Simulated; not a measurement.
**O-17 nuclear quadrupole resonance in YRhO3**

Cell: a Materials Project structure (computed, not necessarily an observed phase).

```cif
data_structure
_symmetry_space_group_name_H-M 'P 1'
_symmetry_Int_Tables_number 1
_cell_length_a 5.7587
_cell_length_b 7.5805
_cell_length_c 5.2268
_cell_angle_alpha 90.000
_cell_angle_beta 90.000
_cell_angle_gamma 90.000
_cell_volume 228.17
loop_
_atom_site_label
_atom_site_type_symbol
_atom_site_fract_x
_atom_site_fract_y
_atom_site_fract_z
_atom_site_occupancy
Y1 Y 0.41628 0.25000 0.02965 1
Y2 Y 0.58372 0.75000 0.97035 1
Y3 Y 0.08372 0.75000 0.52965 1
Y4 Y 0.91628 0.25000 0.47035 1
Rh5 Rh 0.00000 0.00000 0.00000 1
Rh6 Rh 0.50000 0.00000 0.50000 1
Rh7 Rh 0.00000 0.50000 0.00000 1
Rh8 Rh 0.50000 0.50000 0.50000 1
O9 O 0.19037 0.06132 0.32341 1
O10 O 0.80963 0.93868 0.67659 1
O11 O 0.30963 0.93868 0.82341 1
O12 O 0.80963 0.56132 0.67659 1
O13 O 0.69037 0.06132 0.17659 1
O14 O 0.19037 0.43868 0.32341 1
O15 O 0.69037 0.43868 0.17659 1
O16 O 0.30963 0.56132 0.82341 1
O17 O 0.55146 0.25000 0.63223 1
O18 O 0.44854 0.75000 0.36777 1
O19 O 0.94854 0.75000 0.13223 1
O20 O 0.05146 0.25000 0.86777 1
```

Atom numbers follow the list; atoms alike are taken as one site, whose name carries the number of the first.

All values are calculated (DFT, PBE, plane waves and PAW, scalar-relativistic, 420 eV cutoff, Γ-centred 4×3×5 k-points, Fermi–Dirac smearing 0.02 eV), not measured.

O-17: I = 5/2, Q = -25.58 mb (year-2017 value). Static lattice, zero field.

Question: Predict the zero-field O-17 lines of each site.

Answer: For I = 5/2 and η = 0 the lines are 3|C_Q|/20 and twice that; η pulls their ratio below 2.

```csv
site,atoms,V_zz (10²¹ V/m²),C_Q (MHz),η,line frequencies (MHz)
O9,"9, 10, 11, 12, 13, 14, …",10.96,-6.78,0.35,"1.14, 1.99"
O17,"17, 18, 19, 20",9.91,-6.13,0.68,"1.30, 1.71"
```

Without spin–orbit coupling (the program notes it for Rh and Y) the gradients can shift by some per cent, and by up to a factor of two, as the program warns.

The run behind this (20 atoms in its input) took 20 s of wall time on one thread of Intel Xeon 6975P-C (Granite Rapids). The command was `dft run input.yaml --threads 1 --pin off --max-ram 2560MiB --backend cpu --events-out ev --progress --plain --runs-dir out`. The host was shared, so the time is rough. The program was a development build.
